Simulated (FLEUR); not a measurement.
A run of FLEUR MaX-R8.1 (later development tree) is set up as follows.

Contents of inp.xml:

```xml
<?xml version="1.0" encoding="UTF-8" standalone="no"?>
<fleurInput fleurInputVersion="0.39">
   <comment>
      NbW                                                                                                 
   </comment>
   <calculationSetup>
      <cutoffs Kmax="4.38" Gmax="13.6" GmaxXC="13.6" numbands="0"/>
      <scfLoop itmax="60" minDistance="0.00001" maxIterBroyd="15" imix="Anderson" alpha="0.05" precondParam="0.0" spinf="2.0" sdNocoIR="T"/>
      <coreElectrons ctail="T" frcor="F" kcrel="0" coretail_lmax="0"/>
      <xcFunctional name="PBEs" relativisticCorrections="F"/>
      <magnetism jspins="1"/>
      <soc l_soc="F" theta="0.0" phi="0.0" spav="F"/>
      <expertModes spex="0" secvar="F"/>
      <geometryOptimization l_f="F" forcealpha="1.0" forcemix="BFGS" epsdisp="0.00001" epsforce="0.00001"/>
      <ldaU l_linMix="F" mixParam="0.05" spinf="1.0"/>
   </calculationSetup>
   <cell>
      <bzIntegration valenceElectrons="41.0" mode="hist" fermiSmearingEnergy="0.00183747">
         <kPointListSelection listName="default-1"/>
         <!-- k-points included here -->
         <xi:include xmlns:xi="http://www.w3.org/2001/XInclude" href="kpts.xml"> </xi:include>
      </bzIntegration>
      <!-- symmetry operations included here -->
      <xi:include xmlns:xi="http://www.w3.org/2001/XInclude" href="sym.xml"> </xi:include>
      <bulkLattice scale="1.0">
         <bravaisMatrix>
            <row-1>    2.8374016836767222    -3.9885470590646928     0.0000000000000000</row-1>
            <row-2>    2.8374016836767222     3.9885470590646928     0.0000000000000000</row-2>
            <row-3>    0.0000000000000000     0.0000000000000000     8.0669843836572230</row-3>
         </bravaisMatrix>
      </bulkLattice>
   </cell>
   <atomSpecies>
      <species name="Tungsten (W)" element="W" atomicNumber="74">
         <mtSphere radius="2.24" gridPoints="751" logIncrement="0.018"/>
         <atomicCutoffs lmax="9" lnonsphr="9"/>
         <electronConfig flipSpins="F">
            <coreConfig>(1s1/2) (2s1/2) (2p1/2) (2p3/2) (3s1/2) (3p1/2) (3p3/2) (4s1/2) (3d3/2) (3d5/2) (4p1/2) (4p3/2) (4d3/2) (4d5/2)</coreConfig>
            <valenceConfig>(5s1/2) (5p1/2) (5p3/2) (6s1/2) (4f5/2) (4f7/2) (5d3/2) (5d5/2)</valenceConfig>
            <stateOccupation state="(5d3/2)" spinUp="0.800000" spinDown="0.800000"/>
            <stateOccupation state="(5d5/2)" spinUp="1.200000" spinDown="1.200000"/>
         </electronConfig>
         <energyParameters s="6" p="6" d="5" f="4"/>
         <lo type="SCLO" l="0" n="5" eDeriv="0"/>
         <lo type="SCLO" l="1" n="5" eDeriv="0"/>
         <lo type="SCLO" l="2" n="5" eDeriv="2"/>
         <lo type="SCLO" l="3" n="4" eDeriv="2"/>
      </species>
      <species name="Niobium (Nb)" element="Nb" atomicNumber="41">
         <mtSphere radius="2.24" gridPoints="751" logIncrement="0.017"/>
         <atomicCutoffs lmax="9" lnonsphr="9"/>
         <electronConfig flipSpins="F">
            <coreConfig>(1s1/2) (2s1/2) (2p1/2) (2p3/2) (3s1/2) (3p1/2) (3p3/2) (3d3/2) (3d5/2)</coreConfig>
            <valenceConfig>(4s1/2) (4p1/2) (4p3/2) (5s1/2) (4d3/2) (4d5/2)</valenceConfig>
            <stateOccupation state="(5s1/2)" spinUp="0.500000" spinDown="0.500000"/>
            <stateOccupation state="(4d3/2)" spinUp="0.800000" spinDown="0.800000"/>
            <stateOccupation state="(4d5/2)" spinUp="1.200000" spinDown="1.200000"/>
         </electronConfig>
         <energyParameters s="5" p="5" d="4" f="4"/>
         <lo type="SCLO" l="0" n="4" eDeriv="0"/>
         <lo type="SCLO" l="1" n="4" eDeriv="0"/>
         <lo type="SCLO" l="1" n="4" eDeriv="1"/>
         <lo type="SCLO" l="2" n="4" eDeriv="2"/>
         <lo type="SCLO" l="3" n="4" eDeriv="2"/>
      </species>
   </atomSpecies>
   <atomGroups>
      <atomGroup species="Tungsten (W)">
         <relPos label="                   1">1.000/2.000 1.000/2.000 1.000/2.000</relPos>
         <force calculate="T" relaxXYZ="TTT"/>
      </atomGroup>
      <atomGroup species="Niobium (Nb)">
         <relPos label="                   2">.0000000000 .0000000000 .0000000000</relPos>
         <force calculate="T" relaxXYZ="TTT"/>
      </atomGroup>
   </atomGroups>
   <output dos="F" band="F" slice="F">
      <checks vchk="F" cdinf="F"/>
      <bandDOS minEnergy="-.5*Htr" maxEnergy="0.5*Htr" sigma="0.015" storeEVData="T"/>
      <vacuumDOS vacdos="F" integ="F" star="F" nstars="0" locx1="0.0" locy1="0.0" locx2="0.0" locy2="0.0" nstm="0" tworkf="0.0"/>
      <unfoldingBand unfoldBand="F" supercellX="1" supercellY="1" supercellZ="1"/>
      <plotting iplot="0" polar="F">
         <plot TwoD="T" vec1="  1.0  0.0  0.0" vec2="  0.0  1.0  0.0" vec3="  0.0  0.0  1.0" zero="  0.0  0.0  0.0" file="plot"/>
      </plotting>
      <chargeDensitySlicing numkpt="0" minEigenval="0.0" maxEigenval="0.0" nnne="0" pallst="F"/>
      <specialOutput eonly="F"/>
      <moessbauerParams electricFieldGradient="T" isomerShift="T" coreHyperfine="T" valenceHyperfine="T"/>
      <magneticCircularDichroism mcd="F" energyLo="-10.0" energyUp="0.0"/>
   </output>
  <!-- We include the file relax.xml here to enable relaxations (see documentation) -->
  <xi:include xmlns:xi="http://www.w3.org/2001/XInclude" href="relax.xml"> <xi:fallback/> </xi:include>
</fleurInput>
```

Contents of crystal.txt:

```
NbW
&input cartesian=F /
1.5014883092  -2.1106482083  0.0000000000
1.5014883092  2.1106482083  0.0000000000
0.0000000000  0.0000000000  4.2688642966
1.8897261246
1.0 1.0 1.0

2
74 0.5000000000  0.5000000000  0.5000000000
41 0.0000000000  0.0000000000  0.0000000000

&kpt div1=10 div2=10 div3=6 gamma=T /
```

Potentials or basis: all-electron, FLAPW.

Launch:

```console
$ inpgen -f crystal.txt -profile fastHighL
$ # inp.xml edited to the form shown
$ fleur_MPI
```

Estimate the band gap on the k mesh.

none (metal or under the smearing width).

Core levels (eV from the Fermi level):
| atom | levels |
| --- | --- |
| 1 W | 1s1/2 -69368.9, 2s1/2 -11960.2, 2p1/2 -11437.0, 2p3/2 -10084.9, 3s1/2 -2749.6, 3p1/2 -2516.7, 3p3/2 -2224.4, 4s1/2 -562.2, 3d3/2 -1832.3, 3d5/2 -1768.7, 4p1/2 -465.7, 4p3/2 -397.8, 4d3/2 -239.3, 4d5/2 -226.8 |
| 2 Nb | 1s1/2 -18782.8, 2s1/2 -2622.7, 2p1/2 -2406.9, 2p3/2 -2311.2, 3s1/2 -433.3, 3p1/2 -352.0, 3p3/2 -336.5, 3d3/2 -193.0, 3d5/2 -190.1 |

Spin-orbit coupling is left out, which matters for the levels of W.

Run time: the PBEsol single point behind this (2 atoms in its input) needed 1.8 min of wall time on one thread of Intel Xeon Platinum 8259CL (Skylake/Cascade Lake). Command: `inpgen -f crystal.txt -profile fastHighL; fleur_MPI`. The host was shared with other jobs.
